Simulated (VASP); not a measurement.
A run of VASP 6.6.1 is set up as follows.

The input INCAR:

```
SYSTEM = NbAgO3
PREC = Accurate ; ENCUT = 520
EDIFF = 1E-7 ; ISMEAR = -1
SIGMA = 0.05 ; LREAL = .FALSE.
LASPH = .TRUE. ; NELM = 80
ALGO = Normal ; ISIF = 2
LWAVE = .FALSE. ; LCHARG = .TRUE.
GGA = PE ; LELF = .TRUE.
LVHAR = .TRUE. ; NBANDS = 29
```

The input KPOINTS:

```
regular mesh
0
G
  7 7 7
  0 0 0
```

POSCAR

```
NbAgO3
1.0
    4.0239860000      0.0000000000      0.0000000000
    0.0000000000      4.0239860000      0.0000000000
    0.0000000000      0.0000000000      4.0239860000
Ag Nb O
1 1 3
Direct
    0.5000000000      0.5000000000      0.5000000000
    0.0000000000      0.0000000000      0.0000000000
    0.0000000000      0.0000000000      0.5000000000
    0.0000000000      0.5000000000      0.0000000000
    0.5000000000      0.0000000000      0.0000000000
```

Potentials or basis: VASP PAW PBE potentials, release 64 (Ag, Nb_sv, O).

Run with:

```bash
$ cat potpaw_PBE.64/Ag/POTCAR potpaw_PBE.64/Nb_sv/POTCAR potpaw_PBE.64/O/POTCAR > POTCAR
$ mpirun -np 1 vasp_std > vasp.out
```

Question: What does it give for the pressure?

Answer: -4.6 GPa.

Question: Predict the band gap on the k mesh.

Answer: 1.45 eV, indirect (least direct gap 1.63 eV).

Caveat: an odd mesh through Γ misses points on the zone boundary, where band edges often lie. Expect the measured gap to be larger: semilocal functionals such as PBE lack the derivative discontinuity.

Timing: the PBE single point behind this (5 atoms in its input) needed 52 s (wall time) on one MPI rank of AMD EPYC 7R43 (Zen 3). The host was shared with other jobs.
